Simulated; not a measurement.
**NaTiS2: response to strain**

Aim: deform NaTiS2 (zz strain of -1 %) and compute stress, forces and field gradients with LAPW, PAW and all-electron datasets made for the crystal.

Program: an electronic-structure code. Level of theory: DFT LDA, scalar-relativistic. These are calculated values, not measurements.

### 1 The structure to begin with

The structure is trigonal, space group R-3m (No. 166). Conventional cell: a = 3.469 Å, b = 3.469 Å, c = 20.580 Å, α = 90.00°, β = 90.00°, γ = 120.00°. Around Na (site symmetry -3m) lie 6 S at 2.98 Å. Ti (site symmetry -3m) is surrounded by 6 S at 2.35 Å. S (site symmetry 3m) has 3 Ti at 2.35 Å and 3 Na at 2.98 Å as nearest neighbours.

Structure file:

```cif
data_structure
_symmetry_space_group_name_H-M 'R-3m:H'
_symmetry_Int_Tables_number 166
_cell_length_a 3.4690
_cell_length_b 3.4690
_cell_length_c 20.5800
_cell_angle_alpha 90.000
_cell_angle_beta 90.000
_cell_angle_gamma 120.000
_cell_volume 214.48
loop_
_atom_site_label
_atom_site_type_symbol
_atom_site_symmetry_multiplicity
_atom_site_Wyckoff_symbol
_atom_site_fract_x
_atom_site_fract_y
_atom_site_fract_z
_atom_site_occupancy
Na1 Na 3 b 0.33333 0.66667 0.16667 1
Ti1 Ti 3 a 0.00000 0.00000 0.00000 1
S1 S 6 c 0.00000 0.00000 0.27400 1
```

The file gives the conventional cell by its symmetry; the runs use the cell typed in the input.

Atoms are numbered in the order of the input: Na1, Ti2, S3, S4.

### 2 The deformed structure

Space group R-3m before, R-3m after.

### 3 All-electron LAPW

input.yaml reads:

```yaml
crystal:
  lattice:
    - [1.7344995398, 1.0014137762, 6.7914]
    - [-1.7344995398, 1.0014137762, 6.7914]
    - [0.0, -2.0028275524, 6.7914]
  atoms:
    - { symbol: Na, position: [0.5, 0.5, 0.5] }
    - { symbol: Ti, position: [0.0, 0.0, 0.0] }
    - { symbol: S, position: [0.274, 0.274, 0.274] }
    - { symbol: S, position: [0.726, 0.726, 0.726] }
kpoints:
  mp_grid: { grid: [11, 11, 11] }
  band_path:
    path:
      - [0.0, 0.0, 0.0]
      - [0.5, 0.5, 0.5]
      - [0.8188383659, 0.1811616341, 0.5]
      - [0.5, -0.1811616341, 0.1811616341]
      - [0.5, 0.0, 0.0]
      - [0.0, 0.0, 0.0]
      - [0.340580817, -0.340580817, 0.0]
      - [0.659419183, 0.0, 0.340580817]
      - [0.5, 0.0, 0.5]
    npoints: 5
scf:
  occupations: { method: fermi_dirac, width: 0.08 }
hamiltonian:
  xc: lda
  pseudopotentials: { kind: all_electron, lapw: { basis_error: 0.001 } }
output:
  forces: true
  stress: true
  eigenvalues: true
```

The run is started by

```console
dft run input.yaml --threads 1 --pin off --max-ram 4096MiB --backend cpu --events-out ev --progress --plain --runs-dir out
```

Output, cut to the lines that bear on the results:

```text
LAPW: plane waves up to 8.444 Å⁻¹, error target 1.0e-3 eV per atom; small_component_spin mean_spin; Na in spheres of 1.286 Å, 9 of its electrons in bands, Dirac shells []; S in spheres of 1.054 Å, 14 of its electrons in bands, Dirac shells []; Ti in spheres of 1.286 Å, 12 of its electrons [...]
Pseudopotentials: kind: all_electron
Pseudopotential: Na, LAPW, valence charge 9, Koelling and Harmon's equation, gaussian nucleus
Pseudopotential: Ti, LAPW, valence charge 12, Koelling and Harmon's equation, gaussian nucleus
Pseudopotential: S, LAPW, valence charge 14, Koelling and Harmon's equation, gaussian nucleus
Functional definition: SPW92
[...]
Crystal: 4 atoms, lattice volume = 70.778 Å³
Basis set: ecut = 271.6391696371256 eV, 733 PW (Γ), FFT grids on a1−a3, a2−a3, a3, exchange–correlation at level 2
Bands: 30, of which v1, the nominal top of the filled ones, is band 25 counted from 1 (24 counted from 0)
Symmetry: 12 space group operations
Space group: R-3m (ITA 166), of the structure as read, at distance tolerance 4.1e-5 Å
k-points: 146 of 1331
[...]
SCF iter   1: F=—  HF=-49251.026640 eV  |F-HF|=—  |Δ(HF+E_count)|=         —  Δρ=3.93e-2  dr2=2.78e0  ethr=5.66e-3  ⟨swp⟩=2.0  Hψ=31397  notcnv=0
[...]
the basis was enlarged: its passes take 36.7 KiB over the memory plan, 1 of 1 planned eigensolver slots
[...]
SCF iter  11: F=-49250.046642 eV  HF=-49250.046642 eV  |F-HF|=5.24e-9  |Δ(HF+E_count)|=   2.59e-7  Δρ=8.19e-6  dr2=6.53e-8  ethr=2.18e-9  ⟨swp⟩=2.8  Hψ=12507  notcnv=0
[...]
NSCF: frozen V_eff on 41 k-points
SCF converged after 11 iterations
Free energy (F): -49250.046642 eV
[...]
E sigma→0 (E₀):  -49250.015443 eV
Entropy (-TS):   -0.062398 eV (-15.599 meV/atom)
Fermi energy:    9.411711 eV
[...]
--- Forces (eV/Å), atoms counted from 1 ---
  atom   1  Na    -0.00000000     0.00000000     0.00000000
  atom   2  Ti    -0.00000000     0.00000000     0.00000000
  atom   3  S     -0.00000000    -0.00000000    -2.94844689
  atom   4  S      0.00000000     0.00000000     2.94844689
[...]
--- Stress (GPa, compression-positive) ---
        6.397211       0.000000       0.000000
        0.000000       6.397211       0.000000
        0.000000       0.000000       7.677438
  P = ⅓ Tr σ = 6.8240 GPa (68.240 kbar)
--- Band table (eV; the first three rows and the last of 146) ---
[...]
```

Run time: 1.9 min. Hardware: 1 thread of Arm Neoverse V1, shared host; peak memory 0.94 GiB.

This run gives: pressure 6.82 GPa; no gap; largest force 2.948 eV/Å.

### 4 PAW on the default files

input.yaml reads:

```yaml
crystal:
  lattice:
    - [1.7344995398, 1.0014137762, 6.7914]
    - [-1.7344995398, 1.0014137762, 6.7914]
    - [0.0, -2.0028275524, 6.7914]
  atoms:
    - { symbol: Na, position: [0.5, 0.5, 0.5] }
    - { symbol: Ti, position: [0.0, 0.0, 0.0] }
    - { symbol: S, position: [0.274, 0.274, 0.274] }
    - { symbol: S, position: [0.726, 0.726, 0.726] }
kpoints:
  mp_grid: { grid: [11, 11, 11] }
scf:
  occupations: { method: fermi_dirac, width: 0.08 }
hamiltonian:
  xc: lda
  pseudopotentials: { kind: paw }
output:
  forces: true
  stress: true
  eigenvalues: true
  efg: { contact_densities: true }
  write_density: true
  write_potential: true
  elf: true
  volumetric_format: npy
```

The run is started by

```console
dft run input.yaml --threads 1 --pin off --max-ram 4096MiB --backend cpu --events-out ev --progress --plain --runs-dir out
```

Output:

```text
basis.fft_grid_basis auto: the FFT boxes are laid along the combinations [[1, -1, 0], [0, 1, 0], [0, -1, 1]] of the cell's own vectors, 3.469, 7.081 and 3.469 Å long. The dense box has 24×48×24 points. Along the cell's own vectors, as sized, it would have 48×48×48, 4.00 times as many. Of the 12 symmetry operations that the crystal satisfies within crystal.symmetry.tolerance (time reversal apart; of a slab, those that keep its plane) the dense box along the cell's own vectors carries 12, and the one as laid loses 8 of those. basis.fft_grid_basis: typed keeps the cell's own vectors: state it where this run's energies or levels are differenced outside the engine with another run's, or held beside a run that keeps those vectors. Those combinations have planes normal to reciprocal vector 3, as the cell's own vectors have. Each planar average written beside output.write_density, output.write_potential has a row for each plane of the box: 24. The volumetric files lie along those combinations, not along the cell's own vectors: a cube or XSF file states them, and fields.json those of NumPy files.
Engine: dft
Pseudopotentials: kind: paw
Pseudopotential: Na, paw, valence charge 9, recommended cutoff 420 eV (normal)
Pseudopotential: Ti, paw, valence charge 12, recommended cutoff 420 eV (normal)
Pseudopotential: S, paw, valence charge 6, recommended cutoff 420 eV (normal)
[... 1 set-up line as earlier in the session ...]
  exchange = slater_x
  correlation = pw_c
Crystal: 4 atoms, lattice volume = 70.778 Å³
Basis set: ecut = 420 eV, 1379 PW (Γ), FFT grids on a1−a2, a2, −a2+a3
Bands: 21, of which v1, the nominal top of the filled ones, is band 17 counted from 1 (16 counted from 0)
[... 2 set-up lines as earlier in the session ...]
k-points: 146 of 1331
Non-local potential: Na, projectors of the file, l = 0: 3, l = 1: 2, l = 2: 1
Non-local potential: Ti, projectors of the file, l = 0: 3, l = 1: 2, l = 2: 3, l = 3: 1
Non-local potential: S, projectors of the file, l = 0: 2, l = 1: 2, l = 2: 2
PAW form: soft (Blöchl's): semilocal exchange-correlation on the pseudo side does not see the compensation charge
PAW frozen core: Na, regenerated for the run's functional, and the local potential with it (the file was generated under x = pbe(κ = 0.804, μ = 0.2195149727645171), c = pbe(β = 0.06672455060314922))
PAW frozen core: Ti, regenerated for the run's functional, and the local potential with it (the file was generated under x = pbe(κ = 0.804, μ = 0.2195149727645171), c = pbe(β = 0.06672455060314922))
PAW frozen core: S, regenerated for the run's functional, and the local potential with it (the file was generated under x = pbe(κ = 0.804, μ = 0.2195149727645171), c = pbe(β = 0.06672455060314922))
PAW one-centre angular grid: Na, 110 points (default); XC on 64 Gauss nodes
PAW one-centre angular grid: Ti, 590 points (default); XC on 64 Gauss nodes
PAW one-centre angular grid: S, 110 points (default); XC on 64 Gauss nodes
Initial density: superposition of atomic densities (neutral atoms: chi_scale 0, normalization atom), corrected by the library's trained network
Initial wavefunctions: pseudopotential atomic-orbital guess
Functional: x = slater, c = lda
SCF iter   1: F=—  HF=-5661.194662 eV  |F-HF|=—  |Δ(HF+E_count)|=         —  Δρ=6.90e-3  dr2=3.15e-2  ethr=1.77e-3  ⟨swp⟩=5.3  Hψ=15025  notcnv=0
preconditioner: auto → LDOS  [metal: Δε(μ)=0.007 eV  Ē_g=7.790 eV  σ=0.080 eV  W_gap=0.02  n_scr=16 (ndim 8)  ℏωp=18.2 eV  f_vac=0.025  D(μ)=3.02/eV (n_scr^D=30)  β→1.0]
SCF iter   2: F=—  HF=-5661.185987 eV  |F-HF|=—  |Δ(HF+E_count)|=   8.67e-3  Δρ=3.58e-3  dr2=5.02e-3  ethr=9.54e-5  ⟨swp⟩=2.0  Hψ=7141  notcnv=0
SCF iter   3: F=—  HF=-5661.183205 eV  |F-HF|=—  |Δ(HF+E_count)|=   2.78e-3  Δρ=1.05e-3  dr2=5.70e-4  ethr=1.52e-5  ⟨swp⟩=2.0  Hψ=5323  notcnv=0
SCF iter   4: F=—  HF=-5661.182958 eV  |F-HF|=—  |Δ(HF+E_count)|=   2.47e-4  Δρ=2.20e-4  dr2=3.93e-5  ethr=1.73e-6  ⟨swp⟩=2.0  Hψ=5358  notcnv=0
SCF iter   5: F=—  HF=-5661.182949 eV  |F-HF|=—  |Δ(HF+E_count)|=   9.38e-6  Δρ=9.69e-5  dr2=7.60e-6  ethr=1.19e-7  ⟨swp⟩=2.1  Hψ=4867  notcnv=0
SCF iter   6: F=—  HF=-5661.182947 eV  |F-HF|=—  |Δ(HF+E_count)|=   1.61e-6  Δρ=2.39e-5  dr2=8.62e-7  ethr=2.30e-8  ⟨swp⟩=2.0  Hψ=4064  notcnv=0
SCF iter   7: F=-5661.182947 eV  HF=-5661.182947 eV  |F-HF|=2.17e-8  |Δ(HF+E_count)|=   1.43e-7  Δρ=7.21e-6  dr2=4.26e-8  ethr=3.03e-10  ⟨swp⟩=6.5  Hψ=18891  notcnv=0
the search or the solves at the SCF's close seem to have found levels that the self-consistency loop had missed (the run counts 1). By its estimate they hold under 1e-12 electrons; where the run keeps them, the occupations were computed again with them
SCF 1 converged in 7 iterations: F = -5661.182947 eV  dr2 = 4.26e-8
SCF converged after 7 iterations
Free energy (F): -5661.182947 eV
Harris-Foulkes:  -5661.182947 eV  (|F-HF|=2.17e-8)
Internal energy: -5661.120521 eV  (E = F + TS)
E sigma→0 (E₀):  -5661.151734 eV
Entropy (-TS):   -0.062426 eV (-15.606 meV/atom)
Fermi energy:    8.903849 eV
--- Per-component energies (eV) ---
  E_band       = -382.743024
  E_kinetic    = 618.149026
  E_local      = -2695.214543  (includes V_loc(G=0)·N_el)
  E_nonlocal   = 186.766558
  E_hartree    = 1041.933277
  E_xc         = -332.257668
  E_vxc        = -353.155255  (∫ρ·V_xc dr)
  E_paw        = -2381.581927  (= ΣΔE_a)
  E_vpaw       = -223.148157  (= ΣTr[D̂ρ^β])
  E_aug_tail   = 0.000078  (compensation charges beyond the density's cutoff)
  E_ewald      = -2099.688557
  E_core_change = 0.773235  (= ΣΔE_core)
  E_smearing   = -0.062426  (= −TS)
  E_closure    = -0.000000  (closes the sum)
  Σ components = -5661.182947   (vs F -5661.182947, Δ=0.00e0)
--- Forces (eV/Å), atoms counted from 1 ---
  atom   1  Na     0.00000000     0.00000000    -0.00000000
  atom   2  Ti     0.00000000     0.00000000     0.00000000
  atom   3  S     -0.00000000    -0.00000000    -2.94376996
  atom   4  S      0.00000000     0.00000000     2.94376996
  max |Σ_I F_I| component: 4.63e-18 eV/Å
--- Stress (GPa, compression-positive) ---
        6.362127       0.000000       0.000000
        0.000000       6.362127       0.000000
        0.000000       0.000000       7.652025
  P = ⅓ Tr σ = 6.7921 GPa (67.921 kbar)
--- PAW observables at the nuclei: V_zz in 10²¹ V/m², potentials from the cell's mean, atoms counted from 1 ---
  atom   1  Na V_zz =    -0.655532   η = 0.0000   by run symmetry: allowed
            electrostatic potential = -978.741172 V   contact ρ = 5837.006657 e/Å³
  atom   2  Ti V_zz =    -1.699441   η = 0.0000   by run symmetry: allowed
            electrostatic potential = -2526.312687 V   contact ρ = 56419.516835 e/Å³
  atom   3  S  V_zz =    +0.357489   η = 0.0000   by run symmetry: allowed
            electrostatic potential = -1634.419050 V   contact ρ = 19601.869023 e/Å³
  atom   4  S  V_zz =    +0.357489   η = 0.0000   by run symmetry: allowed
            electrostatic potential = -1634.419050 V   contact ρ = 19601.869023 e/Å³
--- Band table (eV; the first three rows and the last of 146) ---
  k-point 0: bands = ["-48.1131", "-43.5728", "-24.7527", "-24.7527", "-24.6442", "-16.0691", "-16.0691", "-16.0601", "-6.1693", "-4.2804", "2.3585", "4.3637", "4.3637", "6.4938", "7.5721", "7.5721", "8.7352", "8.7352", "9.0213", "11.2475", "12.3619"]
  k-point 1: bands = ["-48.1121", "-43.5725", "-24.7648", "-24.7554", "-24.6419", "-16.0740", "-16.0702", "-16.0591", "-6.0664", "-4.2731", "2.4778", "4.1018", "4.4157", "6.7299", "6.8709", "7.2184", "8.8938", "9.0873", "9.1398", "11.4305", "11.8185"]
  k-point 2: bands = ["-48.1095", "-43.5716", "-24.7968", "-24.7624", "-24.6357", "-16.0873", "-16.0732", "-16.0564", "-5.7750", "-4.2548", "2.8112", "3.6346", "4.5537", "5.6181", "6.6638", "7.0164", "8.8618", "9.4968", "9.5835", "11.0507", "12.0082"]
  k-point 145: bands = ["-48.1121", "-43.5725", "-24.7648", "-24.7554", "-24.6419", "-16.0740", "-16.0702", "-16.0594", "-6.0177", "-4.3721", "3.0564", "3.9498", "4.4221", "5.6301", "6.8505", "7.1967", "8.8712", "9.0832", "10.1194", "11.3974", "12.0356"]
```

It took 20 s on 1 thread of Arm Neoverse V1, shared host; peak memory 0.49 GiB.

Read from it: pressure 6.79 GPa; no gap; largest force 2.944 eV/Å; Vzz Na1 -0.66 (η = 0.00), Ti2 -1.70 (η = 0.00), S3 0.36 (η = 0.00) (10²¹ V/m²).

The fields are shown in the conventional cell of this run's space group, carried over from its grid by interpolation.

Density in a lattice plane of the grid's cell (edges 3.47 and 20.37 Å, at 0.000 of the third edge), which holds Na and Ti and S.

Values in e/Å³, 12 rows by 6 columns:
```
 0.07  0.11  0.23  0.34  0.23  0.11
 0.03  0.03  0.05  0.09  0.04  0.03
 1.14  0.92  0.23  0.08  0.23  0.92
 0.30  0.25  0.24  0.36  0.24  0.25
 0.04  0.08  0.23  0.37  0.23  0.08
20.67  2.60  0.04  0.03  0.04  2.60
 0.04  0.08  0.23  0.37  0.23  0.08
 0.30  0.25  0.24  0.36  0.24  0.25
 1.14  0.92  0.23  0.08  0.23  0.92
 0.03  0.03  0.04  0.09  0.05  0.03
 0.07  0.11  0.23  0.34  0.23  0.11
10.18  3.86  0.24  0.21  0.24  3.86
```
Columns run along the first of these edges and rows up along the second, over one cell in 6 and 12 even steps from the bottom left corner. Atoms in the plane (fractional): Na at (1.00, 0.50), Ti at (0.00, 0.00), S at (0.00, 0.27), S at (1.00, 0.73).

ELF in the same plane.

Ten even steps from ' ' (0.00) to '@' (0.85):
```
....%%@@%%..
  ::**##**::
            
%%**      **
%%@@##..##@@
**@@++  ++@@
::..::::::..
  ::%%@@%%::
    --**--  
..##      ##
    --**--  
  ::%%@@%%::
::..::::::..
**@@++  ++@@
%%@@##..##@@
%%**      **
            
  ::**##**::
....%%@@%%..
  ##..::..##
```
Columns run along the first of these edges and rows up along the second, over one cell in 6 and 20 even steps from the bottom left corner. Atoms in the plane (fractional): Na at (1.00, 0.50), Ti at (0.00, 0.00), S at (0.00, 0.27), S at (1.00, 0.73).

Both are smooth fields of the valence electrons: close to the nuclei they are not physical.

The highest ELF values outside the cores: 0.90 beside S, off the lines to its neighbours, 0.9 Å from S; 0.87 on the S–Ti line, 0.8 Å from S.

[end of part 1 of 2]
